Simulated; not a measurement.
Crystal: Li3ClO.

```
Cl O Li
1.0
     3.90834    0.00000    0.00000
     0.00000    3.90834    0.00000
     0.00000    0.00000    3.90834
Cl O Li
1 1 3
Direct
  0.00000 0.00000 0.00000
  0.50000 0.50000 0.50000
  0.50000 0.50000 0.00000
  0.50000 0.00000 0.50000
  0.00000 0.50000 0.50000
```

The cell comes from a database or a generator and needn't be the stable form of this composition.

- Program: an electronic-structure code
- Task: relaxation of cell and atoms
- Functional: LDA
- Potentials or basis: built-in PAW
- Cutoff: 420 eV (not typed: the program's choice for these potentials)
- k mesh: 7 × 7 × 7
- Occupations: fermi-dirac, width 0.05 eV
- Spin: no spin polarisation

At the start: volume 11.94 Å³/atom.

Problem. How do energy, volume and symmetry change on relaxing?

Solution. It ends after 7 steps and the volume is 10.72 Å³/atom (-10.2 %); space group Pm-3m (No. 221, to 0.05 Å).

The path:
| step | energy change (eV) | largest force (eV/Å) | volume (Å³) |
| --- | --- | --- | --- |
| 1 | 0.0000 | 0.0000 | 59.70 |
| 2 | -0.0904 | 0.0000 | 56.49 |
| 3 | -0.1207 | 0.0000 | 53.36 |
| 4 | -0.1206 | 0.0000 | 53.78 |
| 5 | -0.1138 | 0.0000 | 53.78 |
| 6 | -0.1143 | 0.0000 | 53.60 |
| 7 | -0.1137 | 0.0000 | 53.60 |

Final structure:
```
CELL_PARAMETERS angstrom
3.77042 0.00000 0.00000
0.00000 3.77042 0.00000
0.00000 0.00000 3.77042
ATOMIC_POSITIONS crystal
Cl 0.00000 0.00000 0.00000
O 0.50000 0.50000 0.50000
Li 0.50000 0.50000 0.00000
Li 0.50000 0.00000 0.50000
Li 0.00000 0.50000 0.50000
```

Caveat: the plane-wave basis is chosen anew once the cell has moved, so the energies of steps on either side of that aren't comparable; the pressure holds a Pulay correction of +0.3 GPa for the finite cutoff; the PAW data sets come from PBE, with cores solved anew for the run's functional, which leaves a small shift of forces and pressure.

Time and hardware: a run of the LDA cell relaxation behind this (5 atoms in its input) took 6.8 s of wall time on one thread of Intel Xeon at 2.3 GHz, with a peak memory of 0.34 GiB. Command: `dft run input.yaml --threads 1 --pin off --max-ram 3584MiB --backend cpu --events-out ev --progress --plain --runs-dir out`. The host was shared, and the program was a development build.
